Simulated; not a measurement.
MnPt (P4/mmm); collinear moments without spin–orbit coupling.

```yaml
crystal:
  lattice:
    - [2.83000, 0.00000, 0.00000]
    - [0.00000, 2.83000, 0.00000]
    - [0.00000, 0.00000, 3.66000]
  atoms:
    - { symbol: Mn, position: [0.00000, 0.00000, 0.00000] }
    - { symbol: Pt, position: [0.50000, 0.50000, 0.50000] }
```

The geometry is a structure as deposited in COD, held fixed and not relaxed.

Functional, mesh and filling: PBE, 11×11×8 k mesh, Fermi–Dirac smearing of 0.1 eV. PAW means the program on its default frozen-core files. Site moments are integrated in spheres about the atoms. Start moments (μB): Mn1 4.

Iteration by iteration:

```
iteration  Harris–Foulkes energy less the last (meV)  density residual (eV)  M (μB)  ∫|m| (μB)
        1                                  -1575.700                1.7e+01  3.0609     3.1678
        2                                   -167.179                9.6e-01  3.9314     3.9796
        3                                     36.230                6.1e-02  4.0321     4.0899
        4                                     17.751                8.1e-02  4.0915     4.1525
        5                                      7.146                8.4e-02  4.0642     4.1354
        6                                     11.766                4.8e-03  4.0915     4.1640
        7                                      1.648                8.6e-04  4.1100     4.1956
        8                                      0.077                7.2e-05  4.1238     4.2164
        9                                      0.002                1.1e-06  4.1262     4.2207
       10                                      0.000                5.8e-06  4.1272     4.2226
       11                                      0.000                2.7e-08  4.1273     4.2226
```

Site moments (μB): Mn1 3.70, Pt2 0.35. Cell moment 4.13 μB.

The runs typed with the search for lower states off end where their start leads. These are results for the start and cell typed. The real compound can order otherwise, in a larger cell, or not at all, since semilocal functionals at zero temperature often overstate magnetism.

Cost: the run behind this (2 atoms in its input) took 4.2 s of wall time on 2 threads of Intel Xeon Platinum 8488C (Sapphire Rapids), with a peak memory of 0.46 GiB. Launch command: `dft run input.yaml --threads 2 --pin off --max-ram 4096MiB --backend cpu --events-out ev --progress --plain --runs-dir out`. The host was shared with other jobs. The program was a development build.
